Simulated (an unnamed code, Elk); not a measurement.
Files that Elk wrote for Ga, in atomic units. Method: Elk 11.2.3 with local patches, DFT, PBE, all-electron APW+lo, Dirac cores, scalar-relativistic bands.

```xyz
1
Lattice="-1.3844 1.3844 2.3112 1.3844 -1.3844 2.3112 1.3844 1.3844 -2.3112" Properties=species:S:1:pos:R:3 pbc="T T T"
Ga    0.0000    0.0000    0.0000
```

The cell is the one relaxed in the Materials Project (mp-140), not relaxed further here; entries there can be hypothetical.

The runs use a Γ-centred 14×14×14 k mesh, Fermi–Dirac smearing of 0.0272 eV, R·Kmax = 8 on the mean sphere radius, lmax = 10, no spin polarisation; the unnamed code's LAPW agrees with Elk's plain run of this crystal in finding no gap (where the two part, Elk's levels and gaps are left out).

EVALCORE.OUT

```
Species :    1 (Ga), atom :    1
 n =  1, l =  0, k =  1 :   -375.4357722    
 n =  2, l =  0, k =  1 :   -45.96990148    
 n =  2, l =  1, k =  1 :   -40.64661316    
 n =  2, l =  1, k =  2 :   -39.63033818    
 n =  3, l =  0, k =  1 :   -5.040245268    
 n =  3, l =  1, k =  1 :   -3.320087513    
 n =  3, l =  1, k =  2 :   -3.186843768
```

LINENGY.OUT

```
Species : 1 (Ga), atom : 1
 APW functions :
  l = 0, energy derivative = 0 :   0.1500000000    
  l = 1, energy derivative = 0 :   0.1500000000    
  l = 2, energy derivative = 0 :   0.1500000000    
  l = 3, energy derivative = 0 :   0.1500000000    
  l = 4, energy derivative = 0 :   0.1500000000    
  l = 5, energy derivative = 0 :   0.1500000000    
  l = 6, energy derivative = 0 :   0.1500000000    
  l = 7, energy derivative = 0 :   0.1500000000    
  l = 8, energy derivative = 0 :   0.1500000000    
  l = 9, energy derivative = 0 :   0.1500000000    
  l = 10, energy derivative = 0 :   0.1500000000    
 local-orbital functions :
  l.o. = 1, l = 0, energy derivative = 0 :   0.1500000000    
  l.o. = 1, l = 0, energy derivative = 1 :   0.1500000000    
  l.o. = 2, l = 1, energy derivative = 0 :   0.1500000000    
  l.o. = 2, l = 1, energy derivative = 1 :   0.1500000000    
  l.o. = 3, l = 2, energy derivative = 0 :   0.1500000000    
  l.o. = 3, l = 2, energy derivative = 1 :   0.1500000000    
  l.o. = 4, l = 2, energy derivative = 0 :   0.1500000000    
  l.o. = 4, l = 2, energy derivative = 0 :  -0.3005041425    
  l.o. = 5, l = 2, energy derivative = 0 :   0.1500000000    
  l.o. = 5, l = 2, energy derivative = 1 :   0.1500000000    
  l.o. = 5, l = 2, energy derivative = 2 :   0.1500000000
```

EFG.OUT

```
(electric field gradient tensor is in Cartesian coordinates)
Species :    1 (Ga), atom :    1
 EFG tensor :
  0.1414265459      0.5060799864E-18  0.5620651352E-16
  0.5060799864E-18  0.1414265459      0.2751864429E-17
  0.5620651352E-16  0.2751864429E-17 -0.2828530918    
 trace :  -0.1387778781E-14
 eigenvalues :
 -0.2828530918      0.1414265459      0.1414265459
```

(1) Convert the first atom's largest eigenvalue in EFG.OUT to Vzz in SI units.

(2) The reference level, the Fermi level, lies at 0.24276 Ha. How far below it, in eV, is the 2p3/2 level of the first atom?

Results:

(1) Elk prints second derivatives of an electron's potential energy, so Vzz = −(-0.2829) × 9.7174×10²¹ V/m² = 2.75×10²¹ V/m².

(2) 1085.0 eV.

Wall times: unnamed code, 36 s, on one thread (processor not recorded). Time covers all that its run computed. The unnamed code was a development build.
